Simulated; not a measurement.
A plane-wave DFT run (scalar-relativistic PAW potentials unless the input names others): input and command.

```yaml
crystal:
  lattice:
    - [0.0, 1.94908875, 1.94908875]
    - [1.94908875, 0.0, 1.94908875]
    - [1.94908875, 1.94908875, 0.0]
  atoms:
    - { symbol: Rh, position: [0.0, 0.0, 0.0] }
basis:
  ecutwfc: 420
kpoints:
  mp_grid: { grid: [22, 22, 22] }
hamiltonian:
  xc: lda
scf:
  occupations: { method: gaussian, width: 0.15 }
  max_iter: 50
output:
  forces: true
  eigenvalues: true
  stress: true
accuracy: [1, 2]
```

```bash
dft run input.yaml --threads 1 --pin off --max-ram 2560MiB --backend cpu --events-out ev --progress --plain --runs-dir out
```

Question: What is wrong with this input?

Answer: The program refuses it, because of a value of the wrong type (accuracy: not typed → [1, 2]). Without that key it is accepted.

Abridged log:
```
Error: YAML parse error: error: line 21 column 11: expected string scalar
  --> <input>:21:11
   |
19 |   eigenvalues: true
20 |   stress: true
21 | accuracy: [1, 2]
   |           ^ expected string scalar
```